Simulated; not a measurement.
# CsH: a faulty run and its cure

The input below was meant for crystalline CsH, with PBE, plane waves and PAW.

```yaml
crystal:
  lattice:
    - [0.0, 3.188, 3.188]
    - [3.188, 0.0, 3.188]
    - [3.188, 3.188, 0.0]
  atoms:
    - { symbol: Cs, position: [0.0, 0.0, 0.0], spin: 2.0 }
    - { symbol: H, position: [0.5, 0.5, 0.5] }
basis:
  ecutwfc: 420
kpoints:
  mp_grid: { grid: [8, 8, 8] }
hamiltonian:
  xc: pbe
scf:
  occupations: { method: gaussian, width: 0.02 }
output:
  forces: true
  stress: true
  eigenvalues: true
  populations: true
magnetization:
  spin_polarized: false
```

Output, shortened:

```text
Error: inconsistent input (magnetization.spin_polarized): false but per-atom `spin:`, `per_species`, `initial_magnetization`, `magnetic_field`, or `spin_locking` is set
```

Question: What is the cause?
A. Starting moments without spin polarisation
B. A cutoff meant in rydberg typed as eV
C. An atom left out of the cell, with fixed occupations
D. An atom listed twice
E. Lattice vectors in bohr read as angstrom

Answer: A. Moments need two spin channels. The cure is the moments removed, as this run is meant to be without spin (a magnetic crystal would need spin polarisation switched on instead).

Mended input, as a difference:

```diff
 crystal:
   atoms:
-    - { symbol: Cs, position: [0.0, 0.0, 0.0], spin: 2.0 }
+    - { symbol: Cs, position: [0.0, 0.0, 0.0] }
-magnetization:
-  spin_polarized: false
```

Result of the mended run: a pressure of 0.26 GPa, a gap on the mesh of 2.33 eV.